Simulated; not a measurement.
**Field gradients of Ta₃N₅ from run to run**

Cell of run 1: a Materials Project structure (computed, not necessarily an observed phase), taken as it stands.

```cif
data_Ta3N5
_symmetry_space_group_name_H-M 'Cmcm'
_symmetry_Int_Tables_number 63
_cell_length_a 3.8811
_cell_length_b 10.2770
_cell_length_c 10.3094
_cell_angle_alpha 90.000
_cell_angle_beta 90.000
_cell_angle_gamma 90.000
loop_
_atom_site_label
_atom_site_type_symbol
_atom_site_symmetry_multiplicity
_atom_site_Wyckoff_symbol
_atom_site_fract_x
_atom_site_fract_y
_atom_site_fract_z
Ta1 Ta 4 c 0.5000 0.3030 0.7500
Ta2 Ta 8 f 0.5000 0.6333 0.9399
N7 N 8 f 0.5000 0.4529 0.8812
N8 N 8 f 0.5000 0.8081 0.0741
N11 N 4 c 0.5000 0.2632 0.2500
```

One atom of each set is listed; the run and its k-mesh use a cell of 16 atoms with edges of 5.49, 5.49, 10.31 Å.

All runs are DFT with the program (plane waves and PAW, scalar-relativistic unless spin–orbit coupling is named, Γ-centred meshes, Fermi–Dirac smearing where given) in this cell.

Run 1: PBE, atoms as given; 420 eV, 8×8×3 k-points, smearing 0.02 eV.
Run 2: r2SCAN, atoms as given; 500 eV, 8×8×3 k-points, smearing 0.02 eV.
Run 3: PBE, gradients read without the response of the cores, atoms as given; 420 eV, 8×8×3 k-points, smearing 0.02 eV.

```json
{"run": "1", "Ta1 V_zz (η)": "-9.51 (0.05)", "Ta2 V_zz (η)": "11.12 (0.55)", "N7 V_zz (η)": "-2.36 (0.82)", "N8 V_zz (η)": "0.75 (0.01)", "N11 V_zz (η)": "0.82 (0.05)"}
```

The results of the other runs, out of order. V_zz in 10²¹ V/m².

| result | Ta1 V_zz (η) | Ta2 V_zz (η) | N7 V_zz (η) | N8 V_zz (η) | N11 V_zz (η) |
| --- | --- | --- | --- | --- | --- |
| A | -9.99 (0.11) | 11.28 (0.57) | -2.36 (0.87) | 0.71 (0.03) | 0.71 (0.04) |
| B | -9.30 (0.11) | 10.20 (0.59) | -2.40 (0.80) | 0.75 (0.08) | 0.83 (0.13) |

Problem. Which result belongs to which run?

Solution. A is run 2, B is run 3. Taken one at a time, the response of the cores moves the tensors on these sites by up to 1.01 (largest principal value of the change, on Ta2), the functional (r2SCAN with its higher cutoff) by 0.67 (Ta2).

Without spin–orbit coupling the gradients at and beside Ta can be off by some per cent, at some sites by more. With these PAW files V_zz is typically within 2 to 3 % of all-electron values, but misses above 10 % occur on Ta.

Timing: 3 timed runs behind this (inputs of 16 atoms) took 2 to 3.8 min of wall time each, on one thread of Arm Neoverse N1. Launch command: `dft run input.yaml --threads 1 --pin off --max-ram 2560MiB --backend cpu --events-out ev --progress --plain --runs-dir out`. The hosts were shared, and the program was a development build.
